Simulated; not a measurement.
Input and command of a calculation (plane waves; scalar-relativistic PAW potentials unless the input names others):

```yaml
crystal:
  lattice:
    - [3.2338482168, 0.0, 0.0]
    - [-1.6169241084, 2.8005947077, 0.0]
    - [0.0, 0.0, 5.8431145477]
  atoms:
    - { symbol: Al, position: [0.3333333333, 0.6666666667, 0.0125235237] }
    - { symbol: Al, position: [0.6666666667, 0.3333333333, 0.5125235237] }
    - { symbol: P, position: [0.3333333333, 0.6666666667, 0.3624764763] }
    - { symbol: P, position: [0.6666666667, 0.3333333333, 0.8624764763] }
basis:
  ecutwfc: 420
kpoints:
  mp_grid: { grid: [11, 11, 8] }
hamiltonian:
  xc: pbe
scf:
  occupations: { method: gaussian, width: 0.02 }
  initial_density: { chi_scale: 0.1 }
output:
  forces: true
  eigenvalues: true
  stress: true
```

```bash
dft run input.yaml --threads 1 --pin off --max-ram 2560MiB --backend cpu --events-out ev --progress --plain --runs-dir out
```

Abridged log:
```
Pseudopotentials: kind: paw
Pseudopotential: Al, paw, valence charge 3, recommended cutoff 420 eV (normal)
Pseudopotential: P, paw, valence charge 5, recommended cutoff 420 eV (normal)
Functional definition: PBE
Crystal: 4 atoms, lattice volume = 52.919 Å³
Basis set: ecut = 420 eV, 1063 PW (Γ), exchange–correlation on 48×48×80 points (8 copies of the dense FFT grid, shifted against one another)
Bands: 12, of which v1, the nominal top of the filled ones, is band 8 counted from 1 (7 counted from 0)
Symmetry: 12 space group operations
Space group: P63mc (ITA 186), of the structure as read, at distance tolerance 3.8e-5 Å
k-points: 80 of 968 (time reversal used)
Initial density: superposition of atomic densities (chi_scale 0.1, normalization cell, long waves kept (reshape's long-wave potential 0.00 eV rms))
Initial wavefunctions: pseudopotential atomic-orbital guess
Functional: x = pbe(κ = 0.804, μ = 0.21951497), c = pbe(β = 0.06672455)
SCF iter   1: F=—  HF=-2584.058491 eV  |F-HF|=—  |Δ(HF+E_count)|=         —  Δρ=7.30e-2  dr2=3.17e0  ethr=3.10e-3  ⟨swp⟩=7.5  Hψ=8004  notcnv=0
SCF iter   2: F=—  HF=-2582.883246 eV  |F-HF|=—  |Δ(HF+E_count)|=    1.18e0  Δρ=2.54e-2  dr2=2.30e-1  ethr=3.10e-3  ⟨swp⟩=3.0  Hψ=2801  notcnv=0
SCF iter   3: F=—  HF=-2582.789801 eV  |F-HF|=—  |Δ(HF+E_count)|=   9.34e-2  Δρ=6.24e-3  dr2=1.18e-2  ethr=1.44e-3  ⟨swp⟩=3.0  Hψ=1798  notcnv=0
SCF iter   4: F=—  HF=-2582.786275 eV  |F-HF|=—  |Δ(HF+E_count)|=   3.53e-3  Δρ=6.53e-4  dr2=1.41e-4  ethr=7.38e-5  ⟨swp⟩=2.4  Hψ=1479  notcnv=0
SCF iter   5: F=—  HF=-2582.786284 eV  |F-HF|=—  |Δ(HF+E_count)|=   9.47e-6  Δρ=1.17e-4  dr2=7.42e-6  ethr=8.83e-7  ⟨swp⟩=2.5  Hψ=1544  notcnv=0
SCF iter   6: F=—  HF=-2582.786125 eV  |F-HF|=—  |Δ(HF+E_count)|=   1.59e-4  Δρ=3.70e-5  dr2=3.23e-7  ethr=4.64e-8  ⟨swp⟩=2.1  Hψ=1477  notcnv=0
SCF iter   7: F=-2582.786126 eV  HF=-2582.786126 eV  |F-HF|=3.51e-9  |Δ(HF+E_count)|=   2.33e-7  Δρ=4.01e-6  dr2=1.02e-8  ethr=6.25e-10  ⟨swp⟩=6.5  Hψ=5239  notcnv=0
SCF 1 converged in 7 iterations: F = -2582.786126 eV  dr2 = 1.02e-8
SCF converged after 7 iterations
Free energy (F): -2582.786126 eV
Harris-Foulkes:  -2582.786126 eV  (|F-HF|=3.51e-9)
Internal energy: -2582.786120 eV  (E = F + TS)
E sigma→0 (E₀):  -2582.786123 eV
Entropy (-TS):   -0.000005 eV (-0.001 meV/atom)
Fermi energy:    10.895121 eV
--- Forces (eV/Å), atoms counted from 1 ---
  atom   1  Al     0.00000000     0.00000000     0.01195275
  atom   2  Al     0.00000000     0.00000000     0.01195275
  atom   3  P      0.00000000     0.00000000    -0.01199776
  atom   4  P      0.00000000     0.00000000    -0.01199776
--- Stress (GPa, compression-positive) ---
       89.817585       0.000000       0.000000
        0.000000      89.817585       0.000000
        0.000000       0.000000      90.070784
  P = ⅓ Tr σ = 89.9020 GPa (899.020 kbar)
```

Apart from outputs, empty bands and the relaxation, which only the reference makes, the input differs from a reference run on usual settings in kpoints.mp_grid.grid: [9, 9, 6] → [11, 11, 8]; scf.initial_density.chi_scale: not typed → 0.1. The reference, at the same geometry, ended its own course with pressure 89.98 GPa, largest force 0.000 eV/Å, no gap on the mesh. This run converged in 7 SCF iterations with an energy at zero smearing 0.43 meV/atom below the reference's, pressure 89.90 GPa, largest force 0.012 eV/Å, no gap on the mesh.

Time: 2.7 s on 1 thread of Intel(R) Xeon(R) 6975P-C (Granite Rapids), with other jobs on the host, peak memory 0.39 GiB.